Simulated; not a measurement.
# SiC with Mn replacing Si: Gradients and hyperfine constants around a point defect

Defect: Mn replacing Si, cell charge -2, 32 atoms; a supercell of SiC (wurtzite type, P6_3mc) built from a structure deposited in the COD, with the ions relaxed around the defect (PBE).

Space group P3m1 (No. 156); a = 6.1520, c = 10.0960 Å, γ = 120.00°.

| site | Wyckoff | site symmetry | x | y | z |
| --- | --- | --- | --- | --- | --- |
| Mn | 1a | 3m. | 0.0000 | 0.0000 | 0.0098 |
| Si2 | 1a | 3m. | 0.0000 | 0.0000 | 0.5008 |
| Si3 | 3d | .m. | 0.0051 | 0.5025 | 0.9984 |
| Si4 | 3d | .m. | 0.0001 | 0.5000 | 0.5032 |
| Si9 | 3d | .m. | 0.1660 | 0.8340 | 0.2525 |
| Si10 | 3d | .m. | 0.1669 | 0.8331 | 0.7548 |
| Si15 | 1c | 3m. | 0.6667 | 0.3333 | 0.2489 |
| Si16 | 1c | 3m. | 0.6667 | 0.3333 | 0.7536 |
| C17 | 1a | 3m. | 0.0000 | 0.0000 | 0.2098 |
| C18 | 1a | 3m. | 0.0000 | 0.0000 | 0.6879 |
| C19 | 3d | .m. | 0.0011 | 0.5005 | 0.1894 |
| C20 | 3d | .m. | 0.9979 | 0.4990 | 0.6886 |
| C25 | 3d | .m. | 0.1685 | 0.8315 | 0.4417 |
| C26 | 3d | .m. | 0.1746 | 0.8254 | 0.9351 |
| C31 | 1c | 3m. | 0.6667 | 0.3333 | 0.4381 |
| C32 | 1c | 3m. | 0.6667 | 0.3333 | 0.9400 |

One atom of each set is listed.

All values are calculated (DFT, PBE, plane waves and PAW, scalar-relativistic, collinear spin, 420 eV cutoff, Γ-centred 4×4×2 k-points, Fermi–Dirac smearing 0.01 eV, cell charge -2), not measured. Start moments as typed (μB): 5 on each Mn, none on the rest.

V_zz is the principal component of the electric field gradient with the largest magnitude, η = (V_xx − V_yy)/V_zz and C_Q = eQV_zz/h.

Moments used: Q(55Mn) = 330.0 mb. A dash for C_Q marks nuclei without such a moment.

A_iso = (2μ₀/3) g_e μB g_N μN ρ_s(0)/(2S h), the Fermi-contact part, from the all-electron spin density at the nucleus; none is given for heavy atoms that carry spin.

The last gradient column comes from a run on the pure host: its own cell of 4 atoms at the same lattice, PBE, 12×12×7 k-points, ions relaxed with PBE. Small differences can come from the two k-meshes. Its pressure is 3 GPa.

(1) List the sites by distance from the defect with their parameters.

Results:

(1) The cell carries 5 unpaired electrons (S = 5/2).

```
site  atoms alike  distance (Å)  V_zz (10²¹ V/m²)     η  C_Q (MHz)  V_zz (η) in the pure host  m (μB)   A_iso (MHz)
  Mn            1          0.00             0.012  0.00      0.097             Si 0.34 (0.00)    3.21  -65.4 (55Mn)
 C26            3          2.01             -1.49  0.45          –                0.20 (0.00)    0.04     1.0 (13C)
 C17            1          2.02             -1.28  0.00          –                0.20 (0.00)    0.00    -5.6 (13C)
 Si9            3          3.02             -2.01  0.62          –                0.34 (0.00)    0.01   -8.4 (29Si)
 Si3            3          3.08              2.34  0.07          –                0.34 (0.00)    0.02  -14.6 (29Si)
Si10            3          3.13             -2.40  0.08          –                0.34 (0.00)    0.01   -9.6 (29Si)
 C31            1          5.60             0.057  0.00          –                0.20 (0.00)    0.00     1.3 (13C)
 Si4            3          5.85             -0.46  0.91          –                0.34 (0.00)    0.00   -1.9 (29Si)
```

The nearest sites are listed, then the nearest (where missing) and the farthest of each element: 8 of 16 sites, with |V_zz| up to 1.10 on the others.

Against the pure host, among the host's own atoms, the gradient tensor moves most on Si10 at 3.13 Å, by 2.72 along its most changed direction (V_zz from 0.34 to -2.40); on Si4, the farthest listed (5.85 Å), it moves by 0.78. On C26 and Si9 the largest value lies along another axis than in the host, so the two V_zz can't be compared directly. On C17 and Si10 the defect's part outweighs the host's, and V_zz turns sign along the same axis.

The impurity has 4 C at 2.01–2.02 Å; also 1 C at 3.25 Å.

The defect repeats with the cell of 32 atoms, so it feels its images. Si3, C31 and Si4 lie about as near to a second image as to the first, so V_zz and η there (zeros too) aren't those beside a lone defect. The relaxation keeps the site symmetry 3m of the start, so the impurity can move only along its axis; a start off the site could end lower. A uniform background compensates the cell's charge. With a gap of 0.3 eV on this mesh, small gradients can still move by 0.1 × 10²¹ V/m² or more as the k-mesh gets denser. Where η is near 1 the sign of V_zz means little. Semilocal functionals spread defect spins too far and underestimate core polarisation. Measured constants also hold orbital terms, which on transition-metal ions can be as large as the contact part and opposite in sign. On Mn A_iso is a small difference of large parts, and can be wrong severalfold and even in sign.

The relaxation (6 steps) took 4.9 min of wall time (4.9 min of CPU time) and 1.1 GiB at its peak, on 1 thread of Arm Neoverse V2 (aarch64; 8 cores open to the job, memory cap 3.0 GiB, no GPU), a shared host with a load of 0.6 a core.
